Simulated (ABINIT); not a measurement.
**WC in ABINIT: the effect of functional**

Crystal: WC.

```
W C
1.0
     0.00000    2.19268    2.19268
     2.19268    0.00000    2.19268
     2.19268    2.19268    0.00000
W C
1 1
Direct
  0.00000 0.00000 0.00000
  0.50000 0.50000 0.50000
```

Measurements of this composition are mostly on another form, of space group No. 187.

Alike in all runs:

- Program: ABINIT 10.8.3 (patched build)
- Task: single point
- Potentials or basis: JTH PAW PBE v2.0
- Cutoff: 626 eV
- k mesh: 10 × 10 × 10
- Occupations: fermi-dirac, width 0.05 eV
- Spin: no spin polarisation

```csv
functional,pressure (GPa)
PBE,-1.1
LDA,?
PBEsol,-9.5
RPBE,3.1
BLYP,11.8
AM05,-11.8
r2SCAN,-3.1
SCAN,-8.1
revPBE,1.9
PW91,-0.6
WC,-7.7
```

Problem. What does the run with functional LDA give?

Solution. Pressure -15.2 GPa.

Caveats: the PAW data sets were made with another functional, which shifts forces and pressure a little (some runs).

Run times: 11 timed runs behind this (inputs of 2 atoms) took 24 to 90 s of wall time each (median 30 s), on one thread of Arm Neoverse V1. Among them: LDA single point, 24 s; r2SCAN single point, 90 s. Each time covers all that its run computed. The hosts were shared, so the times are rough.
